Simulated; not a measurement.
Crystal: YNiC2.

```xyz
4
Lattice="3.6105 0.0000 0.0000 0.0000 2.2428 2.9912 0.0000 -2.2428 2.9912" Properties=species:S:1:pos:R:3 pbc="T T T"
Y     0.0000    0.0000    0.0188
Ni    1.8053    0.0000    3.6698
C     1.8053   -0.6846    1.8140
C     1.8053    0.6846    1.8140
```

The cell is a database's computed one.

Base run:

* Program: an electronic-structure code
* Functional: r2SCAN
* Potentials or basis: built-in PAW
* Cutoff: 500 eV
* Density cutoff: 2000 eV
* k mesh: 7 × 8 × 8
* Occupations: fermi-dirac, width 0.05 eV
* Spin: collinear spin, ferromagnetic start
* Starting moments: [0.0, 1.0, 0.0, 0.0] μB

Its results: band gap on the k mesh none (metal or under the smearing width); pressure -0.2 GPa; net moment 0.00 μB per cell; largest force 0.107 eV/Å.

Q: The run is repeated on the same cell with these changes: functional from r2SCAN to PBEsol; cutoff from 500 eV to 420 eV; density cutoff from 2000 eV to 1680 eV. What comes out?

A: Band gap on the k mesh none (metal or under the smearing width); pressure -3.6 GPa; net moment 0.00 μB per cell; largest force 0.168 eV/Å.

Caveats: the PAW data sets come from PBE, with cores solved anew for the run's functional, which leaves a small shift of forces and pressure; the magnetic or orbital state may not be the lowest (some runs).

Not every run made on this cell is shown here.

Wall time of the runs with 4 atoms in the input: PBEsol band structure, 40 s on 2 threads of Arm Neoverse V2; r2SCAN band structure, 2.4 min on one thread of Intel Xeon at 2.3 GHz. Each time covers all that its run computed. The hosts were shared with other jobs. The program was a development build.
